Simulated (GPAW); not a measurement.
Set up this calculation in GPAW 26.7.0, as an ASE script.

* Task: relaxation of cell and atoms
* Functional: PBEsol
* Dispersion: D3(BJ)
* Potentials or basis: PAW data sets generated in the run's folder for this functional
* Cutoff: 600 eV
* Basis: pw
* k mesh: 10 × 10 × 10
* Occupations: fermi-dirac, width 0.05 eV
* Spin: no spin polarisation
* Maxiter: 150
* Optimizer: BFGS
* Fmax: 0.02 eV/Å
* Max steps: 60
* Convergence: density=1e-05 forces=0.0001

The system is Sn.

```
CELL_PARAMETERS angstrom
-1.89465 1.89465 1.89465
1.89465 -1.89465 1.89465
1.89465 1.89465 -1.89465
ATOMIC_POSITIONS crystal
Sn 0.00000 0.00000 0.00000
```

This isn't the form of Sn at room conditions, which is tetragonal (white tin).

The input as run:

run.py

```python
from ase import Atoms
from ase.calculators.mixing import SumCalculator
from ase.filters import FrechetCellFilter
from ase.io import write
from ase.optimize import BFGS
from dftd3.ase import DFTD3
from gpaw import GPAW, PW, setup_paths

setup_paths.insert(0, '.')

atoms = Atoms(['Sn'],
              cell=[[-1.8946518192, 1.8946518192, 1.8946518192],
                    [1.8946518192, -1.8946518192, 1.8946518192],
                    [1.8946518192, 1.8946518192, -1.8946518192]],
              scaled_positions=[[0.0, 0.0, 0.0]],
              pbc=True)

calc = GPAW(mode=PW(600),
            xc='PBEsol',
            kpts={'size': (10, 10, 10), 'gamma': True},
            occupations={'name': 'fermi-dirac', 'width': 0.05},
            nbands=14,
            convergence={'density': 1e-05, 'forces': 0.0001},
            maxiter=150,
            txt='gpaw.txt')
atoms.calc = SumCalculator([calc, DFTD3(method='pbesol', damping='d3bj')])
opt = BFGS(FrechetCellFilter(atoms), trajectory='relax.traj', logfile='-')
done = opt.run(fmax=0.02, steps=60)
calc.write('gs.gpw')
write('result.traj', atoms)
print('Converged:', done)
print('Cell:', atoms.cell.cellpar().round(4))
print('Volume:', round(atoms.get_volume(), 4))
print(atoms.get_scaled_positions().round(5))
```

Potentials or basis: PAW data sets generated in the run's folder for this functional, pw.

Run with:

```sh
$ gpaw-setup -f PBEsol Sn
$ OMP_NUM_THREADS=1 python run.py
```

Results of the run:

```json
{"Relaxed volume": "24.69 Å³/atom", "Relaxed cell": "a = 3.177 Å, b = 3.177 Å, c = 3.177 Å, α = 109.47°, β = 109.47°, γ = 109.47°", "Space group after relaxing (to 0.05 Å)": "Im-3m (No. 229)", "Energy gained by relaxing": "43.6 meV/atom", "Ionic steps": "4", "Pressure after relaxing": "-0.1 GPa", "Band gap on the k mesh": "none (metal or under the smearing width)", "Dispersion energy per atom": "-0.430 eV"}
```

Caveat: the real-space grid changes only in steps as the cell moves; pairwise dispersion overbinds metals, which lowers pressure and volume.

Wall time 24 s on 1 thread of Intel(R) Xeon(R) 6975P-C (Granite Rapids), on a shared host, peak memory 0.17 GiB.
